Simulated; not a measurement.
**Na2La2Ti3O10 — field gradients at the nuclei**

The cell is a structure deposited in the COD whose atoms were relaxed with PBE, the cell held.

Space group I4/mmm (No. 139); a = 3.8353, c = 28.5737 Å.

| site | Wyckoff | site symmetry | x | y | z |
| --- | --- | --- | --- | --- | --- |
| Na | 4e | 4mm | 0.0000 | 0.0000 | 0.2888 |
| La | 4e | 4mm | 0.0000 | 0.0000 | 0.4245 |
| Ti5 | 2a | 4/mmm | 0.0000 | 0.0000 | 0.0000 |
| Ti6 | 4e | 4mm | 0.0000 | 0.0000 | 0.1490 |
| O8 | 4c | mmm. | 0.0000 | 0.5000 | 0.0000 |
| O10 | 4e | 4mm | 0.0000 | 0.0000 | 0.0677 |
| O12 | 8g | 2mm. | 0.0000 | 0.5000 | 0.1342 |
| O16 | 4e | 4mm | 0.0000 | 0.0000 | 0.2099 |

One atom of each set is listed; the run and its k-mesh use a cell of 17 atoms with edges of 14.54, 14.54, 14.54 Å.

Method: Kohn–Sham DFT, PBE, plane waves and PAW, scalar-relativistic, 420 eV cutoff, Γ-centred 9×9×9 k-points, Fermi–Dirac smearing 0.02 eV.

Conventions: |V_zz| ≥ |V_yy| ≥ |V_xx|, η = (V_xx − V_yy)/V_zz, C_Q = eQV_zz/h.

²³Na: I = 3/2, Q = 104.0 mb; La-139: I = 7/2, Q = 206.0 mb; ⁴⁹Ti: I = 7/2, Q = 247.0 mb; ¹⁷O: I = 5/2, Q = -25.58 mb. Quadrupole moments are those of Pyykkö's year-2017 table.

(1) What field gradients does the calculation give at each kind of site?

## Answers

(1) 

| site | atoms | first shell | V_xx, V_yy, V_zz (10²¹ V/m²) | η | C_Q (MHz) |
| --- | --- | --- | --- | --- | --- |
| Na | 2 | 1 O at 2.25 Å; also 8 O at 2.71–2.92 Å | 0.41, 0.41, -0.81 | 0.00 | -2.04 |
| La | 2 | 12 O at 2.55–2.89 Å | -1.31, -1.31, 2.62 | 0.00 | 13.0 |
| Ti5 | 1 | 6 O at 1.92–1.93 Å | 0.32, 0.32, -0.64 | 0.00 | -3.81 |
| Ti6 | 2 | 5 O at 1.74–1.96 Å | 0.62, 0.62, -1.25 | 0.00 | -7.46 |
| O8 | 2 | 2 Ti at 1.92 Å, angle 180°; also 4 La at 2.89 Å | 0.091, 0.39, -0.48 | 0.62 | 0.295 |
| O10 | 2 | 2 Ti at 1.93–2.32 Å, angle 180°; also 4 La at 2.72 Å | 0.45, 0.45, -0.91 | 0.00 | 0.560 |
| O12 | 4 | 2 Ti at 1.96 Å, angle 155°; also 2 La at 2.55 Å, 2 Na at 2.92 Å | -0.068, -1.47, 1.54 | 0.91 | -0.951 |
| O16 | 2 | 1 Ti at 1.74 Å, 1 Na at 2.25 Å, angle 180°; also 4 Na at 2.71 Å | 1.36, 1.36, -2.72 | 0.00 | 1.68 |

An axis of threefold or higher order runs through Na, La, Ti5, Ti6, O10 and O16, so V_zz lies along it and η is zero. At O8 V_zz points along the line of its two bonds (within 1°).

Without spin–orbit coupling (the program notes it for La) the gradients can shift by some per cent, and by up to a factor of two, as the program warns.

The run behind this (17 atoms in its input) needed 17 min of wall time on one thread of Arm Neoverse V1. Launch command: `dft run input.yaml --threads 1 --pin off --max-ram 3072MiB --backend cpu --events-out ev --progress --plain --runs-dir out`. The host was shared, so the time is rough. The program was a development build.
